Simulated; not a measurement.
ScCl (R-3m), work and stress of cleavage

The calculation used an electronic-structure code, DFT PBE+D3(BJ), scalar-relativistic, plane waves, PAW. The runs took a 420 eV cutoff, a Γ-centred 15×15×2 mesh and Gaussian smearing (0.15 eV). No spin polarisation. Energies are free energies at this smearing, counted from the undisturbed cell; pressure is positive in compression.

Zero of the scan (relaxed at this level; it needn't be the usual structure):

```yaml
crystal:
  lattice:
    - [-3.46153, 0.00000, 0.00000]
    - [-1.73077, -2.99777, 0.00000]
    - [0.00000, 0.00000, 26.37666]
  atoms:
    - { symbol: Sc, position: [0.66667, 0.66667, 0.21450] }
    - { symbol: Sc, position: [0.00000, 0.00000, 0.88116] }
    - { symbol: Sc, position: [0.33333, 0.33333, 0.54783] }
    - { symbol: Sc, position: [0.66667, 0.66667, 0.78547] }
    - { symbol: Sc, position: [0.00000, 0.00000, 0.45214] }
    - { symbol: Sc, position: [0.33333, 0.33333, 0.11880] }
    - { symbol: Cl, position: [0.66667, 0.66667, 0.39098] }
    - { symbol: Cl, position: [0.00000, 0.00000, 0.05764] }
    - { symbol: Cl, position: [0.33333, 0.33333, 0.72431] }
    - { symbol: Cl, position: [0.66667, 0.66667, 0.60899] }
    - { symbol: Cl, position: [0.00000, 0.00000, 0.27566] }
    - { symbol: Cl, position: [0.33333, 0.33333, 0.94232] }
```

The cut lies on the cell's a–b face, a (0 0 1) plane (indices in the standard cell, whose axes needn't be the Cartesian ones shown) of area 10.38 Å², between layers 3.04 Å apart. Vector c is lengthened by d along the normal with the atoms' Cartesian places fixed: one unrelaxed cut a cell. The traction is positive where the two halves pull on each other.

```csv
d (Å),energy (J/m²),traction (GPa)
0.00,0.000,-0.04
0.50,0.041,1.25
1.00,0.103,1.16
2.00,0.189,0.58
3.00,0.229,0.28
6.00,0.268,0.06
```

Task: What are the work of separation and the cleavage stress, and do they fit the universal binding curve?

Result: The energy levels off near W ≈ 0.268 J/m² (the traction is down to 0.06 GPa), the energy of the two unrelaxed faces, 0.134 J/m² each on average. The largest sampled traction is 1.25 GPa at d = 0.50 Å, and a parabola through it and its two neighbours peaks at σ_max ≈ 1.38 GPa, d ≈ 0.72 Å. The curve E = W[1 − (1 + d/ℓ)exp(−d/ℓ)] peaks in traction at d = ℓ with σ_max = W/(eℓ); with 1 J/m² per Å = 10 GPa this W and σ_max give ℓ = 0.71 Å. A parabola through that curve at the same three d peaks at 0.75 Å, against 0.72 Å here, a fair fit. Real crystals break at far lower stress, because cracks concentrate it.

The crystal is built of layers, and the cut parts neighbours that are weakly bound, with dispersion added by D3.

The cut is rigid; relaxing the faces lowers these energies and usually the stresses.

No gap shows at this level, though a semilocal functional can close a small gap that the real compound has; without a gap these slopes depend on the k mesh and the smearing.

Cost: 6 runs of about 6.8 core-minutes in all, on Arm Neoverse V1 (shared hosts).